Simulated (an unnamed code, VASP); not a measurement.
## One calculation of CaO2, two programs

Contents of INCAR:

```
SYSTEM = CaO2
ALGO = Normal
EDIFF = 1E-7
ENCUT = 520
GGA = PE
ISIF = 2
ISMEAR = -1
LASPH = .True.
LCHARG = .False.
LREAL = .False.
LWAVE = .False.
NBANDS = 18
NELM = 60
PREC = Accurate
SIGMA = 0.05
```

The input KPOINTS:

```
k-points
0
Gamma
  11 11 11
  0 0 0
```

Contents of POSCAR:

```
CaO2
1.0
   -1.6509842037      1.6509842037      3.3798046607
    1.6509842037     -1.6509842037      3.3798046607
    1.6509842037      1.6509842037     -3.3798046607
Ca O
1 2
Direct
    0.5000000000      0.5000000000      0.0000000000
    0.1120490200      0.1120490200      0.0000000000
    0.8879509800      0.8879509800      0.0000000000
```

Contents of input.yaml:

```yaml
crystal:
  lattice:
    - [-1.6509842037, 1.6509842037, 3.3798046607]
    - [1.6509842037, -1.6509842037, 3.3798046607]
    - [1.6509842037, 1.6509842037, -3.3798046607]
  atoms:
    - { symbol: Ca, position: [0.5, 0.5, 0.0] }
    - { symbol: O, position: [0.11204902, 0.11204902, 0.0] }
    - { symbol: O, position: [0.88795098, 0.88795098, 0.0] }
hamiltonian:
  xc: pbe
  pseudopotentials: { kind: paw }
kpoints:
  mp_grid: { grid: [11, 11, 11] }
scf:
  occupations: { method: fermi_dirac, width: 0.05 }
output:
  forces: true
  stress: true
  eigenvalues: true
```

Change from the starting cell: volume scaled by 1.02.

Alike in both runs: task single point; functional PBE; k mesh 11 × 11 × 11; occupations fermi-dirac, width 0.05 eV; no spin polarisation.

```csv
,VASP,unnamed code
version,VASP 6.6.1,unnamed code
potentials or method,"VASP PAW PBE potentials, release 64 (Ca_sv, O)",unnamed-code PAW
plane-wave cutoff (eV),520,420
valence electrons in the cell,22,22
```

|  | VASP | unnamed code | unnamed code less VASP |
| --- | --- | --- | --- |
| gap on the k mesh at the Fermi level (eV) | 2.81 | 2.84 | +0.032 |
| least direct gap on the mesh (eV) | 2.96 | 2.99 | +0.031 |
| pressure (GPa) | 1.2 | 0.4 | -0.74 |
| largest component of the traceless stress (GPa) | 0.89 | 0.58 | -0.306 |
| rms of the force components (eV/Å) | 0.038 | 0.121 | +0.0824 |

Atom by atom the forces differ by 0.082 eV/Å (rms over components).

Caveats: an odd mesh through Γ misses points on the zone boundary, where band edges often lie (VASP); odd divisions of the mesh miss points on the zone boundary, where band edges often lie, so the gap on the mesh can be too wide (unnamed code); the pressure holds a Pulay correction of +0.7 GPa for the finite cutoff (unnamed code).

Run times:

|  | VASP | unnamed code |
| --- | --- | --- |
| wall time | not given | 2.4 s |
| run on | 1 core | 2 threads |
| processor | Intel Xeon Platinum 8488C (Sapphire Rapids) | Arm Neoverse V1 |
| launch command | `mpirun -np 1 vasp_std > vasp.out` | `dft run input.yaml --threads 2 --pin off --max-ram 5120MiB --backend cpu --events-out ev --progress --plain --runs-dir out` |

Each time is that of a single run on a shared host, so it is rough. A run may also have computed things that aren't shown. The unnamed code was a development build. These times show the scale of the cost.
